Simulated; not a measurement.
**BN: the effect of functional**

Crystal: BN.

```
N B
1.0
     2.58755    0.00000    0.00000
    -1.29377    2.24088    0.00000
     0.00000    0.00000    4.28248
N B
2 2
Direct
  0.33333 0.66667 0.12528
  0.66667 0.33333 0.62528
  0.33333 0.66667 0.49972
  0.66667 0.33333 0.99972
```

Measurements of this composition are mostly on another form, of space group No. 194.

The cell isn't the ideal one: volume scaled by 1.04.

Alike in all runs:

* Program: an electronic-structure code
* Task: single point
* Potentials or basis: all-electron LAPW, scalar-relativistic
* Basis error allowed: 0.002 eV/atom
* k mesh: 12 × 12 × 6
* Occupations: fermi-dirac, width 0.05 eV
* Spin: no spin polarisation

```csv
functional,cutoff,gap on the mesh (eV),pressure (GPa),largest force (eV/Å)
LDA,400 eV (chosen from the basis error),?,?,?
PBEsol,398 eV (chosen from the basis error),5.03,-19.2,0.04
r2SCAN,398 eV (chosen from the basis error),5.78,-18.3,0.05
```

Q: What does the run with functional LDA give?

A: gap on the mesh 5.03 eV; pressure -26.4 GPa; largest force 0.05 eV/Å.

A k mesh can miss the band edges.

Runs at the PBE level aren't shown here.

Wall time of the runs with 4 atoms in the input: PBEsol single point, 13 s; LDA single point, 13 s; r2SCAN single point, 14 s. They ran on 2 threads of Arm Neoverse V1. This isn't a like-for-like benchmark. The hosts were shared, so the times are rough. The program was a development build.
